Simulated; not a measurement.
Runs of the program on CuTe. Symmetry: Pmmn, No. 59, orthorhombic system. Conventional cell: a = 3.100 Å, b = 4.020 Å, c = 6.860 Å, α = 90.00°, β = 90.00°, γ = 90.00°. Cu (site symmetry mm2) is surrounded by 4 Te at 2.54 to 2.73 Å and 4 Cu at 2.63 Å. Te (site symmetry mm2) is surrounded by 4 Cu at 2.54 to 2.73 Å.

| level | spin | U | fixed moment (μB) | hubbard projectors | double counting | gap on the mesh (eV) | pressure (GPa) | moment (μB) | largest force (eV/Å) |
| --- | --- | --- | --- | --- | --- | --- | --- | --- | --- |
| r2SCAN | collinear, program default start | - | - | - | - | none | 3.8 | 0.00 | (c) |
| r2SCAN+U | collinear, ferrimagnetic start | Cu d U = 7 eV | - | ortho-atomic (the default) | fll (the default) | none | 5.0 | 0.00 | 0.48 |
| r2SCAN | collinear, ferromagnetic start | - | 1 | - | - | - | (a) | 1.00 | (b) |
| r2SCAN+U | collinear, ferromagnetic start | Cu d U = 7 eV | 1 | ortho-atomic (the default) | fll (the default) | - | 6.3 | 1.00 | 0.54 |

Alike in all rows: task single point; potentials or basis built-in PAW; cell as given; k mesh 6 × 5 × 3; cutoff (eV) 500; smearing gaussian 0.05 eV.

**Question.** Estimate the missing entries.

**Answer.** (a) 5.1; (b) 0.26; (c) 0.25.

Caveats: the magnetic or orbital state may not be the lowest; the PAW data sets come from PBE, with cores solved anew for the run's functional, which leaves a small shift of forces and pressure; the U is typed as a test and isn't derived for this compound (some runs); the total moment is fixed, so each spin has its own Fermi level (some runs); the thresholds are loose for stress (some runs); the starting moments weren't kept (some runs).

A k mesh can miss the band edges, and the runs leave out spin-orbit coupling on Te.

A gap of «none» marks a metal or a gap under the smearing width.

Runs at the PBE level aren't shown here.

Wall times with 4 atoms in the input: r2SCAN single point (2 runs), 13 to 27 s each; r2SCAN+U single point (2 runs), 28 to 38 s each. They ran on 2 threads of Intel Xeon at 2.7 GHz. Launch command: `dft run input.yaml --threads 2 --pin off --max-ram 5632MiB --backend cpu --events-out ev --progress --plain --runs-dir out`. The times give a sense of scale, and aren't a controlled comparison. The hosts were shared with other jobs. The program was a development build.
